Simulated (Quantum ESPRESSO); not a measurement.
Crystal: YSb.

```
CELL_PARAMETERS angstrom
0.00000 3.09500 3.09500
3.09500 0.00000 3.09500
3.09500 3.09500 0.00000
ATOMIC_POSITIONS crystal
Sb 0.00000 0.00000 0.00000
Y 0.50000 0.50000 0.50000
```

Base run:

| Property | Result |
| --- | --- |
| Program | Quantum ESPRESSO 7.5 |
| Functional | PBEsol |
| Potentials or basis | GBRV 1.5 PBEsol |
| Cutoff | 612 eV |
| Density cutoff | 4898 eV |
| k mesh | 8 × 8 × 8 |
| Occupations | fermi-dirac, width 0.05 eV |
| Spin | no spin polarisation |

Its results: band gap on the k mesh none (metal or under the smearing width); pressure -2.3 GPa.

**Question.** The run is repeated on the same cell with these changes: functional from PBEsol to LDA; potentials or basis from GBRV 1.5 PBEsol to GBRV 1.5 LDA. What comes out?

**Answer.** Band gap on the k mesh none (metal or under the smearing width); pressure -4.0 GPa.

Caveats: spin-orbit coupling is left out, which moves the levels of the heavy elements (some runs).

Wall time of the runs with 2 atoms in the input: PBEsol single point, 18 s; LDA band structure, 42 s. They ran on 2 MPI ranks of Arm Neoverse V2. This isn't a like-for-like benchmark. The hosts were shared with other jobs, which can slow a run.
